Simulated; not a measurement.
## Band structure of RbCaH$_{3}$

```xyz
5
Lattice="4.5210 0.0000 0.0000 0.0000 4.5210 0.0000 0.0000 0.0000 4.5210" Properties=species:S:1:pos:R:3 pbc="T T T"
Rb    0.0000    0.0000    0.0000
Ca    2.2605    2.2605    2.2605
H     2.2605    0.0000    2.2605
H     2.2605    2.2605    0.0000
H     0.0000    2.2605    2.2605
```

Atoms are numbered in the order listed.

The cell is the one relaxed in the Materials Project (mp-23949), not relaxed further here; entries there can be hypothetical.

Level of theory: DFT, PBE, all-electron LAPW, Dirac equation with spin-orbit coupling.

Sampling and basis: a Γ-centred 6×6×6 k mesh, Fermi–Dirac smearing of 0.03 eV, basis error target 1 meV/atom, no spin polarisation.

Points in fractions of the reciprocal vectors of this cell: Γ (0, 0, 0), X (0, 0.5, 0), M (0.5, 0.5, 0), R (0.5, 0.5, 0.5). The path joins them by straight lines in the order Γ–X–M–Γ–R–X–R–M; legs that retrace an earlier one aren't tabulated. Energies are in eV from the top of the valence band.

Problem. List the levels at X between -20 and 6 eV.

Solution. -19.76 (×2), -19.39 (×2), -19.37 (×2), -9.98 (×2), -9.17 (×2), -9.03 (×2), -1.47 (×2), -0.68 (×2), -0.16 (×2), 5.72 (×2), 5.75 (×2), 5.97 (×2).

Problem. List the levels at M between -20 and 6 eV.

Solution. -19.77 (×2), -19.40 (×2), -19.38 (×2), -10.01 (×2), -9.20 (×2), -9.06 (×2), -1.14 (×2), -0.02 (×2), 0.00 (×2), 3.26 (×2), 5.14 (×4), 5.91 (×2).

Problem. List the levels at R between -20 and 6 eV.

Solution. -19.77 (×2), -19.40 (×4), -10.03 (×2), -9.17 (×4), -0.22 (×2), -0.20 (×4), 4.48 (×2), 4.57 (×4), 5.95 (×2).

Problem. What is the band gap?

Solution. 3.26 eV, direct at M (0.5, 0.5, 0).

Kohn–Sham gaps of semilocal functionals usually fall short of measured ones.

Run time: the run behind this (5 atoms in its input) took 50 s of wall time on 2 threads of Intel Xeon at 2.7 GHz, with a peak memory of 0.49 GiB. Command: `dft run input.yaml --threads 2 --pin off --max-ram 5120MiB --backend cpu --events-out ev --progress --plain --runs-dir out`. The host was shared, so the time is rough. The program was a development build.
